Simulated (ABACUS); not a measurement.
CaAlSiH:

```
CELL_PARAMETERS angstrom
4.14328 0.00000 0.00000
-2.07164 3.58819 0.00000
0.00000 0.00000 4.69823
ATOMIC_POSITIONS crystal
Ca 0.00000 0.00000 0.99992
Si 0.33333 0.66667 0.56589
Al 0.66667 0.33333 0.45711
H 0.66667 0.33333 0.08378
```

The cell comes from a database or a generator and needn't be the stable form of this composition.

* Program: ABACUS 3.10.1
* Task: single point
* Functional: PBE
* Potentials or basis: PseudoDojo NC SR 0.4.1 PBE standard
* Cutoff: 993 eV
* Density cutoff: 3973 eV
* Basis: plane waves
* k mesh: 8 × 8 × 6
* Occupations: fermi-dirac, width 0.05 eV
* Spin: no spin polarisation

On this cell: pressure -0.1 GPa; largest force 0.005 eV/Å; band gap on the k mesh 0.37 eV, indirect (least direct gap 1.24 eV).

The same run follows on a disturbed copy (atoms moved at random, drawn with an rms of 0.05 Å):

```xyz
4
Lattice="4.1433 0.0000 0.0000 -2.0716 3.5882 0.0000 0.0000 0.0000 4.6982" Properties=species:S:1:pos:R:3 pbc="T T T"
Ca   -0.0067   -0.0205    4.6684
Si    0.0100    2.3979    2.6699
Al    2.0392    1.1966    2.1633
H     2.1221    1.1912    0.4455
```

What does the disturbed cell give?

The energy moves by +4.6 meV/atom; pressure 0.3 GPa; largest force 0.430 eV/Å; band gap on the k mesh 0.28 eV, indirect (least direct gap 1.05 eV).

Forces in eV/Å, atoms in the order of the input:
```
Ca   0.012  0.049  0.131
Si  -0.343 -0.057  0.031
Al   0.427 -0.001  0.046
H   -0.095  0.008 -0.208
```

Stress tensor (GPa, compression positive):
```
-0.09 -0.41 -0.12
-0.41  0.18  0.03
-0.12  0.03  0.74
```

A k mesh can miss the band edges.

Of two timed runs behind this (PBE single point; inputs of 4 atoms), the shorter needed 7.7 s of wall time and the longer 27 s, on 4 MPI ranks of AMD EPYC 9R45 (Zen 5). Launch command: `OMP_NUM_THREADS=1 mpirun -np 4 abacus > log`. The hosts were shared with other jobs, which can slow a run.
